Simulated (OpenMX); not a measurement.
# MoSe2 in OpenMX: reference runs

Reference runs on MoSe2: the cell as given.

All numbers are computed with OpenMX 3.8.5; they aren't measurements. Logs are shortened: lines on timing, memory, paths and dates and some standing lists are left out, and cuts for length are marked.

## Step 1: The cell of the first run

The cell holds a slab with vacuum, 6 atoms: a = 3.320 Å, b = 3.320 Å, c = 35.899 Å, α = 90.00°, β = 90.00°, γ = 120.00°.

## Step 2: Single point, PBE (the (0 0 1) slab of MoSe2, cut from the database cell, not relaxed)

File MoSe2.dat:

```
System.CurrrentDirectory             ./
System.Name                          MoSe2
DATA.PATH                            ./DFT_DATA13
level.of.stdout                      1
level.of.fileout                     1
Species.Number                       3
<Definition.of.Atomic.Species
  Se  Se7.0-s3p2d2           Se_PBE13
  Mo  Mo7.0-s3p2d2           Mo_PBE13
  E   H7.0-s2p1              E
Definition.of.Atomic.Species>

Atoms.Number                         8
Atoms.SpeciesAndCoordinates.Unit     FRAC
<Atoms.SpeciesAndCoordinates
    1  Se    0.3333333300    0.6666666600    0.2089203917   3.000  3.000
    2  Mo    0.0000000000    0.0000000000    0.2549885722   7.000  7.000
    3  Se    0.3333333300    0.6666666600    0.3010567528   3.000  3.000
    4  Se    0.3333333300    0.6666666600    0.6989432472   3.000  3.000
    5  Mo    0.0000000000    0.0000000000    0.7450114278   7.000  7.000
    6  Se    0.3333333300    0.6666666600    0.7910796083   3.000  3.000
    7  E     0.3333333300    0.6666666600    0.8523629232   0.000  0.000
    8  E     0.3333333300    0.6666666600    0.1476370768   0.000  0.000
Atoms.SpeciesAndCoordinates>

Atoms.UnitVectors.Unit               Ang
<Atoms.UnitVectors
     3.3203649265    0.0000000000    0.0000000000
    -1.6601824632    2.8755203762    0.0000000000
     0.0000000000    0.0000000000   35.8988413755
Atoms.UnitVectors>

scf.XcType                           GGA-PBE
scf.SpinPolarization                 off
scf.ElectronicTemperature            580.226
scf.energycutoff                     400.0
scf.maxIter                          100
scf.EigenvalueSolver                 band
scf.Kgrid                            9 9 1
scf.Mixing.Type                      rmm-diisk
scf.Init.Mixing.Weight               0.05
scf.Min.Mixing.Weight                0.001
scf.Max.Mixing.Weight                0.3
scf.Mixing.History                   25
scf.Mixing.StartPulay                8
scf.criterion                        1.0e-8
MD.Type                              nomd
```

Potentials or basis: OpenMX 2013 PBE set, Se7.0-s3p2d2, Mo7.0-s3p2d2, grid cutoff 400 Ry.

The run is started by

```sh
$ openmx MoSe2.dat -nt 1 > MoSe2.std
```

MoSe2.out:

```text
Required cutoff energy (Ryd) for 3D-grids = 400.0000
      Used cutoff energy (Ryd) for 3D-grids = 409.4541, 409.4541, 400.2291
  Num. of grids of a-, b-, and c-axes = 35, 35, 432

  Num.Grid1.    35
  Num.Grid2.    35
  Num.Grid3.   432

  Cell_Volume =   2313.019033280894 (Bohr^3)
  GridVol     =      0.004370784265 (Bohr^3)
  Cell vectors (bohr) of the grid cell (gtv)
    gtv_a =  0.179273711234,  0.000000000000,  0.000000000000
    gtv_b = -0.089636855614,  0.155255588160,  0.000000000000
    gtv_c =  0.000000000000,  0.000000000000,  0.157034660896
    |gtv_a| =  0.179273711234
    |gtv_b| =  0.179273711233
    |gtv_c| =  0.157034660896

***********************************************************

***********************************************************
                  SCF history at MD= 1
***********************************************************

   SCF=   1  NormRD=  1.000000000000  Uele= -39.867548939484
   SCF=   2  NormRD=  2.870696475514  Uele= -40.478215039048
   SCF=   3  NormRD=  2.830437252457  Uele= -40.495319697250
   SCF=   4  NormRD=  1.432117408854  Uele= -41.109967278381
   SCF=   5  NormRD=  0.795129084898  Uele= -41.429006753340
   SCF=   6  NormRD=  0.577954913371  Uele= -41.447428576040
   SCF=   7  NormRD=  0.425823891320  Uele= -41.410629357990
   SCF=   8  NormRD=  0.315938160200  Uele= -41.379186195628
   SCF=   9  NormRD=  0.041296436268  Uele= -41.150501258194
   SCF=  10  NormRD=  0.149526514089  Uele= -41.129528221458
   SCF=  11  NormRD=  0.028994866644  Uele= -41.093760213692
   SCF=  12  NormRD=  0.006431980710  Uele= -41.072271668282
   SCF=  13  NormRD=  0.000906850136  Uele= -41.071255296614
   SCF=  14  NormRD=  0.000252014663  Uele= -41.071374650340
   SCF=  15  NormRD=  0.000030399180  Uele= -41.071382280397
   SCF=  16  NormRD=  0.000016120729  Uele= -41.071348528142
   SCF=  17  NormRD=  0.000001589494  Uele= -41.071372249068
   SCF=  18  NormRD=  0.000000117962  Uele= -41.071370284167
   SCF=  19  NormRD=  0.000000026880  Uele= -41.071370277773

***********************************************************
        Total energy (Hartree) at MD = 1
***********************************************************

  Uele.        -41.071370277773

  Ukin.         57.257625610319
  UH0.       -1457.371691270786
  UH1.           0.041637918081
  Una.         -77.760130055819
  Unl.          13.661604522718
  Uxc0.        -15.773078218058
  Uxc1.        -15.773078218058
  Ucore.      1315.638531193112
  Uhub.          0.000000000000
  Ucs.           0.000000000000
  Uzs.           0.000000000000
  Uzo.           0.000000000000
  Uef.           0.000000000000
  UvdW           0.000000000000
  Utot.       -180.078578518491

  Note:
[... 19 lines left out ...]
  (see also PRB 72, 045121(2005) for the energy contributions)

  Chemical potential (Hartree)      -0.168335621711

***********************************************************
           Eigenvalues (Hartree) of SCF KS-eq.
***********************************************************

   Chemical Potential (Hatree) =  -0.16833562171087
   Number of States            =  52.00000000000002
   Eigenvalues
              Up-spin           Down-spin

   kloop=0
   k1=  -0.44444 k2=  -0.44445 k3=   0.00000

    1   -2.42717637281193  -2.42717637281193
    2   -2.42717637262595  -2.42717637262595
    3   -1.48521803403517  -1.48521803403517
    4   -1.48521803385385  -1.48521803385385
    5   -1.48097668224015  -1.48097668224015
    6   -1.48097668206391  -1.48097668206391
[... 24 lines left out ...]
   31   -0.06733175171029  -0.06733175171029
   32   -0.06733175159962  -0.06733175159962
   [... 92 higher levels ...]

   kloop=1
   k1=  -0.44444 k2=  -0.33333 k3=   0.00000

    1   -2.42711797496163  -2.42711797496163
    2   -2.42711797477593  -2.42711797477593
    3   -1.48425924076400  -1.48425924076400
    4   -1.48425924058253  -1.48425924058253
    5   -1.48092484666543  -1.48092484666543
    6   -1.48092484648909  -1.48092484648909
[... 24 lines left out ...]
   31   -0.09200260818749  -0.09200260818749
   32   -0.09200260807635  -0.09200260807635
   [... 92 higher levels ...]

   [... 38 further k-points ...]

   kloop=40
   k1=   0.00000 k2=  -0.00000 k3=   0.00000

    1   -2.42793957649396  -2.42793957649396
    2   -2.42793957630727  -2.42793957630727
    3   -1.48313388925988  -1.48313388925988
    4   -1.48313388908433  -1.48313388908433
    5   -1.47670718173624  -1.47670718173624
    6   -1.47670718155405  -1.47670718155405
[... 24 lines left out ...]
   31   -0.08045280205952  -0.08045280205952
   32   -0.08045280196534  -0.08045280196534
   [... 92 higher levels ...]

***********************************************************
                   Mulliken populations
***********************************************************

  Total spin moment (muB)   0.000000000

                    Up spin      Down spin     Sum           Diff
      1   Se      3.091045345  3.091045345   6.182090691   0.000000000
      2   Mo      6.802624672  6.802624672  13.605249345   0.000000000
      3   Se      3.098225853  3.098225853   6.196451706   0.000000000
      4   Se      3.098225849  3.098225849   6.196451697   0.000000000
      5   Mo      6.802624673  6.802624673  13.605249346   0.000000000
      6   Se      3.091045349  3.091045349   6.182090698   0.000000000
      7    E      0.008104129  0.008104129   0.016208258   0.000000000
      8    E      0.008104129  0.008104129   0.016208259   0.000000000

 Sum of MulP: up   =    26.00000 down          =    26.00000
              total=    52.00000 ideal(neutral)=    52.00000

  Decomposed Mulliken populations

    1   Se          Up spin      Down spin     Sum           Diff
            multiple
  s           0    0.962540388  0.962540388   1.925080777   0.000000000
   sum over m      0.962540388  0.962540388   1.925080777   0.000000000
  s           1    0.002567863  0.002567863   0.005135726   0.000000000
   sum over m      0.002567863  0.002567863   0.005135726   0.000000000
  s           2    0.001975323  0.001975323   0.003950645   0.000000000
   sum over m      0.001975323  0.001975323   0.003950645   0.000000000
   sum over m+mul  0.967083574  0.967083574   1.934167149   0.000000000
  px          0    0.647627079  0.647627079   1.295254157   0.000000000
  py          0    0.647740147  0.647740147   1.295480294   0.000000000
  pz          0    0.714915159  0.714915159   1.429830318   0.000000000
   sum over m      2.010282385  2.010282385   4.020564770   0.000000000
  px          1    0.006509666  0.006509666   0.013019331   0.000000000
  py          1    0.006484340  0.006484340   0.012968679   0.000000000
  pz          1    0.003480593  0.003480593   0.006961186   0.000000000
   sum over m      0.016474598  0.016474598   0.032949197   0.000000000
   sum over m+mul  2.026756983  2.026756983   4.053513967   0.000000000
  d3z^2-r^2   0    0.022267468  0.022267468   0.044534936   0.000000000
  dx^2-y^2    0    0.023253094  0.023253094   0.046506188   0.000000000
  dxy         0    0.023261098  0.023261098   0.046522196   0.000000000
  dxz         0    0.017997556  0.017997556   0.035995113   0.000000000
  dyz         0    0.017989803  0.017989803   0.035979606   0.000000000
   sum over m      0.104769019  0.104769019   0.209538039   0.000000000
  d3z^2-r^2   1   -0.000210479 -0.000210479  -0.000420959   0.000000000
  dx^2-y^2    1   -0.004258311 -0.004258311  -0.008516622   0.000000000
  dxy         1   -0.004255451 -0.004255451  -0.008510901   0.000000000
  dxz         1    0.000585030  0.000585030   0.001170060   0.000000000
  dyz         1    0.000574979  0.000574979   0.001149958   0.000000000
   sum over m     -0.007564232 -0.007564232  -0.015128463   0.000000000
   sum over m+mul  0.097204788  0.097204788   0.194409575   0.000000000
[... 161 lines left out ...]
    7    E          Up spin      Down spin     Sum           Diff
            multiple
  s           0    0.005216020  0.005216020   0.010432040   0.000000000
   sum over m      0.005216020  0.005216020   0.010432040   0.000000000
  s           1    0.002431375  0.002431375   0.004862749   0.000000000
   sum over m      0.002431375  0.002431375   0.004862749   0.000000000
   sum over m+mul  0.007647395  0.007647395   0.015294790   0.000000000
  px          0    0.001143925  0.001143925   0.002287850   0.000000000
  py          0    0.001145573  0.001145573   0.002291146   0.000000000
  pz          0   -0.001832763 -0.001832763  -0.003665527   0.000000000
   sum over m      0.000456734  0.000456734   0.000913469   0.000000000
   sum over m+mul  0.000456734  0.000456734   0.000913469   0.000000000

    8    E          Up spin      Down spin     Sum           Diff
            multiple
  s           0    0.005216020  0.005216020   0.010432040   0.000000000
   sum over m      0.005216020  0.005216020   0.010432040   0.000000000
  s           1    0.002431375  0.002431375   0.004862749   0.000000000
   sum over m      0.002431375  0.002431375   0.004862749   0.000000000
   sum over m+mul  0.007647395  0.007647395   0.015294790   0.000000000
  px          0    0.001143925  0.001143925   0.002287850   0.000000000
  py          0    0.001145573  0.001145573   0.002291146   0.000000000
  pz          0   -0.001832763 -0.001832763  -0.003665527   0.000000000
   sum over m      0.000456734  0.000456734   0.000913469   0.000000000
   sum over m+mul  0.000456734  0.000456734   0.000913469   0.000000000

***********************************************************
       xyz-coordinates (Ang) and forces (Hartree/Bohr)
***********************************************************

<coordinates.forces
  8
    1    Se     0.00000   1.91701   7.50000   0.000015615195  0.000050336332 -0.010872416258
    2    Mo     0.00000   0.00000   9.15379  -0.000027807120 -0.000102651639 -0.000315462833
    3    Se     0.00000   1.91701  10.80759   0.000013310385  0.000051668977  0.010971992797
    4    Se     0.00000   1.91701  25.09125   0.000013310385  0.000051668976 -0.010971993181
    5    Mo     0.00000   0.00000  26.74505  -0.000027807121 -0.000102651639  0.000315462372
    6    Se     0.00000   1.91701  28.39884   0.000015615195  0.000050336332  0.010872415937
    7     E     0.00000   1.91701  30.59884  -0.000001124697  0.000000650595  0.000024272413
    8     E     0.00000   1.91701   5.30000  -0.000001124697  0.000000650595 -0.000024272412
coordinates.forces>

***********************************************************
       Fractional coordinates of the final structure
***********************************************************

     1     Se     0.33333333000000   0.66666666000000   0.20892039170000
     2     Mo     0.00000000000000   0.00000000000000   0.25498857220000
     3     Se     0.33333333000000   0.66666666000000   0.30105675280000
     4     Se     0.33333333000000   0.66666666000000   0.69894324720000
     5     Mo     0.00000000000000   0.00000000000000   0.74501142780000
     6     Se     0.33333333000000   0.66666666000000   0.79107960830000
     7      E     0.33333333000000   0.66666666000000   0.85236292320000
     8      E     0.33333333000000   0.66666666000000   0.14763707680000
```

Run time: 3.8 min. Hardware: 1 thread of Intel Xeon 6975P-C (Granite Rapids), shared host; peak memory 1.9 GiB.

Results:

```yaml
Free_energy: -4900.1878 eV
Largest_force: 0.564 eV/Å
Band_gap_on_the_k_mesh: 1.44 eV, direct
Mulliken_charges: Se -0.18, -0.20; Mo +0.39 e
Work_function: 4.60 eV
```

Forces on the atoms (eV/Å):
```
Se   0.001  0.003 -0.559
Mo  -0.001 -0.005 -0.016
Se   0.001  0.003  0.564
Se   0.001  0.003 -0.564
Mo  -0.001 -0.005  0.016
Se   0.001  0.003  0.559
```

Caveat: Mulliken charges move with the basis; the basis of atomic orbitals isn't converged, which shifts pressures, moduli and gaps.
